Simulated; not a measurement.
# Bi2Pt (Insizwaite): further runs on the relaxed cell

An exercise on one series of results from a longer session: the logs are not shown, and one member is left open.

Method: DFT PBE, scalar-relativistic, plane waves, PAW.

## Starting point

Symmetry: Pa-3, No. 205, cubic system. Conventional cell: a = 6.831 Å, b = 6.831 Å, c = 6.831 Å, α = 90.00°, β = 90.00°, γ = 90.00°. Bi (site symmetry 3) is surrounded by 3 Pt at 2.82 Å and 1 Bi at 3.07 Å. Pt (site symmetry -3) is surrounded by 6 Bi at 2.82 Å.

Structure file:

```
CELL_PARAMETERS angstrom
6.83115 0.00000 0.00000
0.00000 6.83115 0.00000
0.00000 0.00000 6.83115
ATOMIC_POSITIONS crystal
Bi 0.37031 0.37031 0.37031
Bi 0.12969 0.62969 0.87031
Bi 0.87031 0.12969 0.62969
Bi 0.62969 0.87031 0.12969
Bi 0.62969 0.62969 0.62969
Bi 0.87031 0.37031 0.12969
Bi 0.12969 0.87031 0.37031
Bi 0.37031 0.12969 0.87031
Pt 0.00000 0.00000 0.00000
Pt 0.50000 0.00000 0.50000
Pt 0.50000 0.50000 0.00000
Pt 0.00000 0.50000 0.50000
```

This cell was relaxed beforehand with the same method: volume 26.56 Å³/atom, gap on the mesh none (metal).

The first run:

Input file input.yaml:

```yaml
crystal:
  lattice:
    - [6.8311472684, 0.0, 0.0]
    - [0.0, 6.8311472684, 0.0]
    - [0.0, 0.0, 6.8311472684]
  atoms:
    - { symbol: Bi, position: [0.3703055087, 0.3703055087, 0.3703055087] }
    - { symbol: Bi, position: [0.1296944913, 0.6296944913, 0.8703055087] }
    - { symbol: Bi, position: [0.8703055087, 0.1296944913, 0.6296944913] }
    - { symbol: Bi, position: [0.6296944913, 0.8703055087, 0.1296944913] }
    - { symbol: Bi, position: [0.6296944913, 0.6296944913, 0.6296944913] }
    - { symbol: Bi, position: [0.8703055087, 0.3703055087, 0.1296944913] }
    - { symbol: Bi, position: [0.1296944913, 0.8703055087, 0.3703055087] }
    - { symbol: Bi, position: [0.3703055087, 0.1296944913, 0.8703055087] }
    - { symbol: Pt, position: [0.0, 0.0, 0.0] }
    - { symbol: Pt, position: [0.5, 0.0, 0.5] }
    - { symbol: Pt, position: [0.5, 0.5, 0.0] }
    - { symbol: Pt, position: [0.0, 0.5, 0.5] }
basis:
  ecutwfc: 420
kpoints:
  mp_grid: { grid: [6, 6, 6] }
hamiltonian:
  xc: pbesol
scf:
  occupations: { method: gaussian, width: 0.1 }
output:
  forces: true
  stress: true
  eigenvalues: true
relax:
  adjacent_minimum: "off"
  f_tol: 0.005
  max_steps: 50
  cell: { stress_tol: 0.05 }
```

On the command line:

```bash
> dft run input.yaml --threads 4 --pin off --max-ram 10240MiB --backend cpu --events-out ev --progress --plain --runs-dir out
```

Steps of the session up to this table: Relaxing with PBEsol; Relaxing with PBE+D3(BJ); The cell under LDA.

One table of the session follows, with a row left open; its other results are not shown here.

It belongs to the step «One structure, several functionals». 

```
functional  a (Å)  b (Å)  c (Å)  volume (Å³/atom)
       PBE  6.831  6.831  6.831             26.56
    PBEsol      ?      ?      ?                 ?
PBE+D3(BJ)  6.740  6.740  6.740             25.51
       LDA  6.671  6.671  6.671             24.74
```

Q: Estimate the row for PBEsol from the others.

**Answer.** a (Å): 6.721; b (Å): 6.721; c (Å): 6.721; volume (Å³/atom): 25.30. In the column «a (Å)» it lies between LDA (6.671) and PBE+D3(BJ) (6.740).

Wall times with 12 atoms in the input, where recorded: PBE+D3(BJ) cell relaxation, 66 s; LDA cell relaxation, 79 s; PBEsol cell relaxation, 79 s; PBE cell relaxation, 2 min. They ran on 4 threads of Arm Neoverse V2 or Intel Xeon at 2.7 GHz. Each time covers all that its run computed. The hosts were shared, and the program was a development build.
